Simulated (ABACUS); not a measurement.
The system is SiC (Moissanite 3C).

```
Si C
1.0
     0.00000    2.17900    2.17900
     2.17900    0.00000    2.17900
     2.17900    2.17900    0.00000
Si C
1 1
Cartesian
  0.0000 0.0000 0.0000
  3.2685 3.2685 3.2685
```

Base run:

```yaml
Program: ABACUS 3.10.1
Functional: rSCAN
Potentials_or_basis: SG15 ONCV 1.2 PBE
Cutoff: 1293 eV
Density_cutoff: 5170 eV
Basis: plane waves
k_mesh: 6 × 6 × 6
Occupations: fermi-dirac, width 0.05 eV
Spin: no spin polarisation
```

Its results: band gap on the k mesh 1.73 eV, indirect (least direct gap 5.08 eV); pressure 0.9 GPa.

Problem. After a change of settings the same cell gave: band gap on the k mesh 1.70 eV, indirect (least direct gap 4.89 eV); pressure -2.2 GPa. Which change was it?
A. functional from rSCAN to SCAN
B. functional from rSCAN to M06-L
C. functional from rSCAN to r2SCAN
D. functional from rSCAN to TPSS

Solution. B.

Caveats: the potentials were made for another functional, which shifts forces and pressure.

Not every run made on this cell is shown here.

Cost: 5 timed runs behind this (inputs of 2 atoms) needed 7.7 to 20 s of wall time each (median 11 s), on 4 MPI ranks of various AMD EPYC and Intel Xeon processors. For example: r2SCAN band structure, 7.7 s; M06-L band structure, 20 s. This isn't a like-for-like benchmark. The hosts were shared with other jobs.
